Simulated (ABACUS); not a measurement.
## ZrSe2 in ABACUS: tuning ks solver

Crystal: ZrSe2.

```
Zr Se
1.0
     3.79800    0.00000    0.00000
    -1.89900    3.28916    0.00000
     0.00000    0.00000    6.19200
Zr Se
1 2
Direct
  0.96392 0.00627 0.01583
  0.65998 0.31343 0.74789
  0.35093 0.63336 0.25767
```

The cell isn't the ideal one: atoms moved at random.

* Program: ABACUS 3.10.1
* Task: tuning run
* Functional: PBE
* Potentials or basis: PseudoDojo NC SR 0.5 PBE standard
* Cutoff: 1184 eV
* Density cutoff: 4735 eV
* Basis: plane waves
* k mesh: 5 × 5 × 3
* Occupations: gaussian, width 0.1 eV
* Spin: no spin polarisation

These are the settings of the first run; the series varies ks solver, with any setting tied to it.

Hardware: 4 MPI ranks on Intel(R) Xeon(R) Platinum 8259CL CPU @ 2.50GHz (Skylake/Cascade Lake), with other jobs on the host.

```tsv
ks solver	energy less the last converged row (meV/atom)	SCF cycles	wall time (s)
dav	0.00	9	53
cg	0.00	10	88
dav_subspace	0.00	9	51
bpcg	0.00	9	160
```

Fastest here: dav_subspace (51 s), level within noise with dav; slowest of those that converged: bpcg (160 s). These are single runs, one after another on one machine, so differences under about a fifth mean little.
